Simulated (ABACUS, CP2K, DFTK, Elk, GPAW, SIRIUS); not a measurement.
Cost and result for the bulk modulus of GaAs

The structure is cubic, space group F-43m (No. 216). Conventional cell: a = 5.654 Å, b = 5.654 Å, c = 5.654 Å, α = 90.00°, β = 90.00°, γ = 90.00°. Around As (site symmetry -43m) lie 4 Ga at 2.45 Å. Ga (site symmetry -43m) is surrounded by 4 As at 2.45 Å.

| rung | level | program and potentials | cutoff (eV) | k mesh | smearing | core time | chip | bulk modulus (GPa) | notes |
| --- | --- | --- | --- | --- | --- | --- | --- | --- | --- |
| GGA | WC | GPAW, PAW data sets generated for this functional | 600 | 8 × 8 × 8 | fermi-dirac 0.05 | 50 s | AMD EPYC 7B13 Zen 3 | 70.5 | - |
| GGA + dispersion | revPBE+D3(zero damping) | GPAW, the program's PAW data sets (release 1.2.1) made for this functional | 600 | 8 × 8 × 8 | fermi-dirac 0.05 | 54 s | Arm Neoverse V2 | 68.5 | - |
| GGA + dispersion | BP86+D4 | GPAW, PAW data sets generated for this functional | 600 | 8 × 8 × 8 | fermi-dirac 0.05 | 55 s | Intel Xeon Platinum 8488C Sapphire Rapids | 75.9 | - |
| GGA + dispersion | RPBE+D3(zero damping) | GPAW, the program's PAW data sets (release 1.2.1) made for this functional | 600 | 8 × 8 × 8 | fermi-dirac 0.05 | 55 s | Intel Xeon Skylake/Cascade Lake | 66.2 | - |
| GGA | AM05 | GPAW, PAW data sets generated for this functional | 600 | 8 × 8 × 8 | fermi-dirac 0.05 | 62 s | AMD EPYC 7R13 Zen 3 | 68.8 | - |
| GGA + dispersion | PBE+D3(BJ) | GPAW, GPAW PAW data sets (gpaw-data 1.2.1) | 600 | 8 × 8 × 8 | fermi-dirac 0.05 | 70 s | Arm Neoverse V1 | 69.3 | - |
| GGA | PBEsol | ABACUS, PseudoDojo NC SR 0.4.1 PBE standard, plane waves | 1143 | 6 × 6 × 6 | fermi-dirac 0.05 | - | Intel Xeon Platinum 8559C Emerald Rapids | 68.3 | potentials made for PBE; fit through 4 volumes |
| GGA | PBE | ABACUS, PseudoDojo NC SR 0.4.1 PBE standard, plane waves | 1143 | 8 × 8 × 8 | fermi-dirac 0.05 | - | Intel Xeon 6975P-C Granite Rapids | 60.5 | - |
| GGA | PBEsol | CP2K, POTENTIAL_UZH As GTH-PBE-q5, Ga GTH-PBE-q13; TZVP-MOLOPT-PBE-GTH basis | - | 8 × 8 × 8 | fermi-dirac 0.05 | - | Arm Neoverse V1 | 65.5 | atomic basis; potentials made for PBE |
| GGA | PBEsol | SIRIUS, PseudoDojo 0.4.1 PBEsol standard (scalar relativistic) | 1152 | 8 × 8 × 8 | fermi-dirac 0.05 | - | Arm Neoverse V2 | 68.8 | - |
| GGA | PBEsol | ABACUS, PseudoDojo NC SR 0.4.1 PBEsol standard, plane waves | 1143 | 8 × 8 × 8 | fermi-dirac 0.05 | - | Intel Xeon Platinum 8259CL Skylake/Cascade Lake | 68.8 | - |
| GGA | SOGGA | ABACUS, GBRV ultrasoft 1.5 PBE, plane waves | 544 | 6 × 6 × 6 | fermi-dirac 0.05 | - | Intel Xeon 6975P-C Granite Rapids | 71.2 | potentials made for PBE |
| GGA | PBE | DFTK, PseudoDojo SR PBE 0.4.1 standard (PBE) | 1143 | 8 × 8 × 8 | fermi-dirac 0.05 | - | Intel Xeon Platinum 8488C Sapphire Rapids | 60.5 | - |
| LDA | LDA | Elk, all-electron APW+lo, large basis | - | 8 × 8 × 8 | fermi-dirac 0.05 | - | Arm Neoverse V1 | 74.1 | - |

Times are single runs on shared hosts and different chips, so they are rough; meshes, cutoffs and the tasks' sizes weigh on the time. Task: equation of state. All rows: no spin polarisation. Smearing widths are in eV. The cell comes from a database and isn't always the measured one. Meshes differ between rows, which moves values too. Meshes are those of the run's cell of 2 atoms unless a note names another. Runs on faulty files, with rough fits or with known faults for this quantity aren't shown. No row holds spin-orbit coupling.

By rung: LDA 74.1; GGA 60.5 to 71.2; GGA + dispersion 66.2 to 75.9; GGA in atomic bases 65.5 (GPa).
